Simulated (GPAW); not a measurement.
Crystal: ZrPbO3.

```
CELL_PARAMETERS angstrom
4.20893 0.00000 0.00000
0.00000 4.20893 0.00000
0.00000 0.00000 4.20893
ATOMIC_POSITIONS crystal
Pb 0.50000 0.50000 0.50000
Zr 0.00000 0.00000 0.00000
O 0.00000 0.50000 0.00000
O 0.00000 0.00000 0.50000
O 0.50000 0.00000 0.00000
```

The cell is a database's computed one.

| Property | Result |
| --- | --- |
| Program | GPAW 26.7.0 |
| Task | relaxation of cell and atoms |
| Functional | PBEsol |
| Dispersion | D3(BJ) |
| Potentials or basis | PAW data sets generated in the run's folder for this functional |
| Cutoff | 800 eV |
| Basis | pw |
| k mesh | 6 × 6 × 6 |
| Occupations | fermi-dirac, width 0.05 eV |
| Spin | no spin polarisation |

At the start: pressure -10.9 GPa; volume 14.91 Å³/atom.

Where does the relaxation end?

Over 4 steps the energy falls by 37.1 meV/atom and the volume is 13.88 Å³/atom (-6.9 %); space group Pm-3m (No. 221, to 0.05 Å).

Step by step:
```csv
step,energy change (eV),largest force (eV/Å),pressure (GPa),volume (Å³)
1,0.0000,0.0000,-10.91,74.56
2,-0.0413,0.0000,-9.78,73.92
3,-0.1839,0.0000,1.06,68.96
4,-0.1854,0.0000,-0.08,69.40
```

Final structure:
```
Pb Zr O
1.0
     4.10942    0.00000    0.00000
     0.00000    4.10942    0.00000
     0.00000    0.00000    4.10942
Pb Zr O
1 1 3
Direct
  0.50000 0.50000 0.50000
  0.00000 0.00000 0.00000
  0.00000 0.50000 0.00000
  0.00000 0.00000 0.50000
  0.50000 0.00000 0.00000
```

Caveat: the real-space grid changes only in steps as the cell moves.

Cost: the PBEsol+D3(BJ) cell relaxation behind this (5 atoms in its input) needed 3.6 min of wall time on one thread of Arm Neoverse V1. The host was shared with other jobs, which can slow a run.
